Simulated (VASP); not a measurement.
The system is BaSn5.

```
CELL_PARAMETERS angstrom
5.38735 0.00000 0.00000
-2.69367 4.66558 0.00000
0.00000 0.00000 7.31306
ATOMIC_POSITIONS crystal
Ba 0.00000 0.00000 0.50000
Sn 0.66667 0.33333 0.79599
Sn 0.00000 0.00000 0.00000
Sn 0.66667 0.33333 0.20401
Sn 0.33333 0.66667 0.20401
Sn 0.33333 0.66667 0.79599
```

The cell is a database's computed one.

* Program: VASP 6.6.1
* Task: relaxation of cell and atoms
* Functional: PBEsol
* Potentials or basis: VASP PAW PBE potentials, release 64 (Ba_sv, Sn_d)
* Cutoff: 600 eV
* k mesh: 9 × 9 × 5
* Occupations: methfessel-paxton, width 0.1 eV
* Spin: no spin polarisation

At the start: pressure -1.7 GPa; volume 30.64 Å³/atom.

Question: How do energy, volume and symmetry change on relaxing?

Answer: Over 9 steps the energy falls by 9.8 meV/atom and the volume is 29.17 Å³/atom (-4.8 %); space group P6/mmm (No. 191, to 0.05 Å).

Step by step:
| step | energy change (eV) | largest force (eV/Å) | pressure (GPa) | volume (Å³) |
| --- | --- | --- | --- | --- |
| 1 | 0.0000 | 0.0553 | -1.74 | 183.81 |
| 2 | -0.0419 | 0.1943 | 0.44 | 175.08 |
| 3 | -0.0440 | 0.1448 | 0.03 | 176.57 |
| 4 | -0.0486 | 0.1266 | 0.02 | 176.25 |
| 5 | -0.0570 | 0.0718 | 0.02 | 175.29 |
| 6 | -0.0464 | 0.0380 | 0.12 | 173.32 |
| 7 | -0.0578 | 0.0533 | 0.05 | 174.87 |
| 8 | -0.0581 | 0.0377 | -0.12 | 175.15 |
| 9 | -0.0586 | 0.0030 | -0.03 | 175.02 |

Final structure:
```cif
data_structure
_symmetry_space_group_name_H-M 'P 1'
_symmetry_Int_Tables_number 1
_cell_length_a 5.3477
_cell_length_b 5.3477
_cell_length_c 7.0669
_cell_angle_alpha 90.000
_cell_angle_beta 90.000
_cell_angle_gamma 120.000
_cell_volume 175.02
loop_
_atom_site_label
_atom_site_type_symbol
_atom_site_fract_x
_atom_site_fract_y
_atom_site_fract_z
_atom_site_occupancy
Ba1 Ba 0.00000 0.00000 0.50000 1
Sn1 Sn 0.66667 0.33333 0.79094 1
Sn2 Sn 0.00000 0.00000 0.00000 1
Sn3 Sn 0.66667 0.33333 0.20906 1
Sn4 Sn 0.33333 0.66667 0.20906 1
Sn5 Sn 0.33333 0.66667 0.79094 1
```

Caveat: the PAW data sets were made with another functional, which shifts forces and pressure a little.

Time and hardware: the PBEsol cell relaxation behind this (6 atoms in its input) took 5.5 min (wall time) on 4 MPI ranks of AMD EPYC 9R45 (Zen 5). Launch command: `mpirun -np 4 vasp_std > vasp.out`. The host was shared with other jobs.
